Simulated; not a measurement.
Quadrupolar parameters in ZrS₂

The cell is a Materials Project structure (computed, not necessarily an observed phase).

```cif
data_structure
_symmetry_space_group_name_H-M 'P 1'
_symmetry_Int_Tables_number 1
_cell_length_a 3.6914
_cell_length_b 3.6914
_cell_length_c 6.0411
_cell_angle_alpha 90.000
_cell_angle_beta 90.000
_cell_angle_gamma 120.000
_cell_volume 71.29
loop_
_atom_site_label
_atom_site_type_symbol
_atom_site_fract_x
_atom_site_fract_y
_atom_site_fract_z
_atom_site_occupancy
Zr1 Zr 0.00000 0.00000 0.00000 1
S2 S 0.66667 0.33333 0.76209 1
S3 S 0.33333 0.66667 0.23791 1
```

Atoms are numbered from 1 in the order listed; like atoms form one site, named after its first atom.

Level of theory: DFT, r2SCAN, plane waves and PAW, scalar-relativistic, 500 eV cutoff, Γ-centred 10×10×6 k-points, Fermi–Dirac smearing 0.01 eV.

V_zz is the principal component of the electric field gradient with the largest magnitude, η = (V_xx − V_yy)/V_zz and C_Q = eQV_zz/h. ν_Q = 3|C_Q|/[2I(2I − 1)].

⁹¹Zr: I = 5/2, Q = -176.0 mb; ³³S: I = 3/2, Q = -69.40 mb. Nuclear quadrupole moments: year-2017 set (Pyykkö).

```csv
site,atoms (order as listed),first shell,C_Q (MHz),η,ν_Q (MHz)
Zr,1,6 S at 2.57 Å,1.22,0.00,0.183
S,"2, 3",3 Zr at 2.57 Å,0.400,0.00,0.200
```

An axis of threefold or higher order runs through Zr and S, so V_zz lies along it and η is zero.

Without spin–orbit coupling (the program notes it for Zr) the gradients can shift by some per cent, and by up to a factor of two, as the program warns.

The run took 15 s of wall time (15 s of CPU time) and 0.53 GiB at its peak, on 1 thread of Arm Neoverse V2 (aarch64; 8 cores open to the job, memory cap 3.0 GiB, no GPU), a shared host with a load of 0.5 a core.
